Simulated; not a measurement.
## La2MoO5 — quadrupolar parameters

The cell is a computed structure from the Materials Project (it need not be an observed phase), atoms as given.

Space group I4/m (No. 87); a = 9.0260, c = 6.0980 Å.

| site | Wyckoff | site symmetry | x | y | z |
| --- | --- | --- | --- | --- | --- |
| La | 8h | m.. | 0.1784 | 0.6079 | 0.0000 |
| Mo | 4e | 4.. | 0.0000 | 0.0000 | 0.7956 |
| O7 | 4d | -4.. | 0.0000 | 0.5000 | 0.7500 |
| O9 | 16i | 1 | 0.0950 | 0.8105 | 0.7346 |

One atom of each set is listed; the run and its k-mesh use a cell of 16 atoms with edges of 7.07, 7.07, 7.07 Å.

The numbers come from a DFT calculation (PBE, plane waves and PAW, scalar-relativistic, collinear spin, 420 eV cutoff, Γ-centred 4×4×4 k-points, Fermi–Dirac smearing 0.02 eV). Start moments as typed (μB): 2 on each Mo, none on the rest.

V_zz is the principal component of the electric field gradient with the largest magnitude, η = (V_xx − V_yy)/V_zz and C_Q = eQV_zz/h. ν_Q = 3|C_Q|/[2I(2I − 1)].

139La: I = 7/2, Q = 206.0 mb; Mo-95: I = 5/2, Q = -22.00 mb; ¹⁷O: I = 5/2, Q = -25.58 mb. Nuclear quadrupole moments: year-2017 set (Pyykkö).

```
site  atoms                               first shell  C_Q (MHz)     η  ν_Q (MHz)
  La      4                        8 O at 2.42–2.61 Å       36.5  0.33       2.61
  Mo      2                             4 O at 1.95 Å      -10.4  0.00       1.57
  O7      2                            4 La at 2.42 Å     -0.275  0.00      0.041
  O9      8  1 Mo at 1.95 Å; also 3 La at 2.56–2.61 Å      -1.56  0.08      0.234
```

An axis of threefold or higher order runs through Mo and O7, so V_zz lies along it and η is zero.

The largest force is 0.5 eV/Å, so the atoms aren't at the calculated equilibrium and relaxing them would move these values. Without spin–orbit coupling (the program notes it for La and Mo) the gradients can shift by some per cent, and by up to a factor of two, as the program warns. With a gap of 0.2 eV on this mesh, small gradients can still move by 0.1 × 10²¹ V/m² or more as the k-mesh gets denser. The magnetic order is the one that the run reached from its start moments, not necessarily the measured one.

Cost: the run behind this (16 atoms in its input) needed 55 s (wall time) on one thread of Intel Xeon 6975P-C (Granite Rapids). Launch command: `dft run input.yaml --threads 1 --pin off --max-ram 3072MiB --backend cpu --events-out ev --progress --plain --runs-dir out`. The host was shared, so the time is rough. The program was a development build.
